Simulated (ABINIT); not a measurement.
Crystal: AlPt3.

```xyz
4
Lattice="3.8899 0.0000 0.0000 0.0000 3.8899 0.0000 0.0000 0.0000 3.8899" Properties=species:S:1:pos:R:3 pbc="T T T"
Pt    1.9450    0.0000    1.9450
Pt    1.9450    1.9450    0.0000
Pt    0.0000    1.9450    1.9450
Al    0.0000    0.0000    0.0000
```

The cell comes from a database or a generator and needn't be the stable form of this composition.

Base run:

| Property | Result |
| --- | --- |
| Program | ABINIT 10.8.3 (patched build) |
| Functional | AM05 |
| Potentials or basis | JTH PAW PBE v2.0 |
| Cutoff | 517 eV |
| k mesh | 7 × 7 × 7 |
| Occupations | fermi-dirac, width 0.05 eV |
| Spin | no spin polarisation |

Its results: band gap on the k mesh none (metal or under the smearing width); pressure -3.8 GPa.

Problem. After a change of settings the same cell gave: band gap on the k mesh none (metal or under the smearing width); pressure 6.1 GPa. Which change was it?
A. functional from AM05 to LDA
B. functional from AM05 to revPBE
C. functional from AM05 to RPBE
D. functional from AM05 to PW91

Solution. D.

PW91 binds less tightly than AM05, so the same cell stands under more pressure.

Caveats: the PAW data sets were made with another functional, which shifts forces and pressure a little.

Runs at the PBE level aren't shown here.

Time and hardware: 8 timed runs behind this (inputs of 4 atoms) needed 30 to 48 s of wall time each (median 40 s), on one thread of Arm Neoverse V1. For example: LDA single point, 30 s; revPBE single point, 39 s; RPBE single point, 40 s; AM05 single point, 46 s; PW91 single point, 47 s. Launch command: `abinit run.abi > log 2>&1`. Each time covers all that its run computed. The hosts were shared, so the times are rough.
